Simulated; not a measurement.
Runs of the program on MnS. The structure is cubic, space group Fm-3m (No. 225). Conventional cell: a = 5.209 Å, b = 5.209 Å, c = 5.209 Å, α = 90.00°, β = 90.00°, γ = 90.00°. Mn (site symmetry m-3m) is surrounded by 6 S at 2.60 Å. Around S (site symmetry m-3m) lie 6 Mn at 2.60 Å.

```tsv
task	level	potentials or basis	spin	cell	k mesh	cutoff (eV)	smearing	basis error allowed	gap on the mesh (eV)	pressure (GPa)	moment (μB)	relaxed volume (Å³/atom)
relaxation of cell and atoms	LDA	all-electron LAPW, scalar-relativistic	collinear, ferromagnetic start	relaxed	9 × 9 × 9	-	fermi-dirac 0.05 eV	0.001 eV/atom	-	0.0	3.63	13.87
relaxation of cell and atoms	revPBE+D4	all-electron LAPW, scalar-relativistic	collinear, ferromagnetic start	relaxed	7 × 7 × 7	-	fermi-dirac 0.05 eV	0.001 eV/atom	-	0.0	4.37	(b)
single point	PBEsol	all-electron LAPW, scalar-relativistic	off	as given	9 × 9 × 9	217	fermi-dirac 0.05 eV	0.001 eV/atom	none	(c)	-	-
band structure	PBEsol	all-electron PAW datasets made for the crystal	collinear, ferromagnetic start	as given	9 × 9 × 9	240	fermi-dirac 0.05 eV	-	-	-7.3	(a)	-
single point	PBE	all-electron LAPW, scalar-relativistic	collinear, ferromagnetic start	as given	9 × 9 × 9	217	gaussian 0.024 eV	0.001 eV/atom	none	-2.8	4.72	-
```

Q: Estimate the missing entries.

A: (a) 4.69; (b) 15.44; (c) -27.8.

Caveats: a cell with one magnetic atom can't hold antiferromagnetic order, which such compounds often take (some runs); semilocal functionals often make such compounds metallic where correlation or magnetic order opens a gap, which also shifts bond lengths (some runs); the volume moved by over 15 % (some runs); the volume moved by -22 % from the deposited cell, more than functionals usually miss (some runs); the k mesh is thin for a metal, which can move the energy by tens of meV per atom (some runs).

A k mesh can miss the band edges.

A gap of «none» marks a metal or a gap under the smearing width.

Not every run made on this cell is shown here.

Wall-clock times with 2 atoms in the input: PBEsol single point, 3.3 s; PBE single point, 7.6 s; PBEsol band structure, 11 s; revPBE+D4 cell relaxation, 20 s; LDA cell relaxation, 33 s. They ran on 2 threads of various AMD EPYC, Arm Neoverse and Intel Xeon processors. Launch command: `dft run input.yaml --threads 2 --pin off --max-ram 6144MiB --backend cpu --events-out ev --progress --plain --runs-dir out`. This isn't a like-for-like benchmark. The hosts were shared, so the times are rough. The program was a development build.
